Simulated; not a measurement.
LaAgSO, space group P4/nmm, a scan of one input key

Computed with the DFT code, driven from Python.

The script, `edit_laagso.py`:
```python
"""Editing single keys of the input for LaAgSO."""

import dft as az
import pandas as pd

lattice = az.Lattice.of(
    (4.067, 0.0, 0.0),
    (0.0, 4.067, 0.0),
    (0.0, 0.0, 9.063),
)
sites = [
    ("La", (0.5, 0.0, 0.13612)),
    ("La", (0.0, 0.5, 0.86388)),
    ("Ag", (0.0, 0.0, 0.5)),
    ("Ag", (0.5, 0.5, 0.5)),
    ("S", (0.5, 0.0, 0.69432)),
    ("S", (0.0, 0.5, 0.30568)),
    ("O", (0.0, 0.0, 0.0)),
    ("O", (0.5, 0.5, 0.0)),
]
laagso = az.Crystal(lattice=lattice)
for symbol, position in sites:
    laagso = laagso.atom(symbol, position)

setup = (
    laagso.calculation()
    .functional("r2scan")
    .kpoints(6, 6, 2)
    .occupations("Fixed")
    .band_table()
)
typed = setup.input()
rows = []
for value in [2, 5, 10]:
    edited = typed.set(az.key.scf.mixing.ndim, value)
    data = az.Session.from_dict(edited).plan().execute().report
    rows.append((value, data["free_energy_ev"], data["n_iterations"], len(data["eigenvalues_ev"][0]) if "eigenvalues_ev" in data else 0))
print(pd.DataFrame(rows, columns=["history", "F eV", "iterations", "bands listed"]).round(4).to_string(index=False))
print(edited.to_yaml())
```

Running `python edit_laagso.py` prints:
```text
DeckWarning: basis.ecutwfc = 500 eV, auto-derived from the records' recommended cutoffs: set by La (their level for a meta-GGA)
 history        F eV  iterations  bands listed
       2 -30698.6436          12            50
       5 -30698.6436           9            50
      10 -30698.6436           8            50
crystal:
  lattice:
    - [4.067, 0.0, 0.0]
    - [0.0, 4.067, 0.0]
    - [0.0, 0.0, 9.063]
  atoms:
    - { symbol: La, position: [0.5, 0.0, 0.13612] }
    - { symbol: La, position: [0.0, 0.5, 0.86388] }
    - { symbol: Ag, position: [0.0, 0.0, 0.5] }
    - { symbol: Ag, position: [0.5, 0.5, 0.5] }
    - { symbol: S, position: [0.5, 0.0, 0.69432] }
    - { symbol: S, position: [0.0, 0.5, 0.30568] }
    - { symbol: O, position: [0.0, 0.0, 0.0] }
    - { symbol: O, position: [0.5, 0.5, 0.0] }
kpoints:
  mp_grid:
    grid: [6, 6, 2]
hamiltonian:
  xc: r2scan
scf:
  occupations:
    method: fixed
  mixing:
    ndim: 10
output:
  eigenvalues: true
```
(Warnings from the package without file and line, repeats left out.)

Total energies depend on the potentials; only differences at equal settings carry meaning. A total without «per atom» is that of the whole cell that was run. Semilocal functionals put the empty 4f levels of La too low, which can move the conduction edge. The starting cell is as deposited in a crystallographic database; the results hold for this polymorph, which needn't be the stable one. Wall time of the script: 93 s on 1 thread of Arm Neoverse V1, with other jobs on the host, peak memory 0.82 GiB.
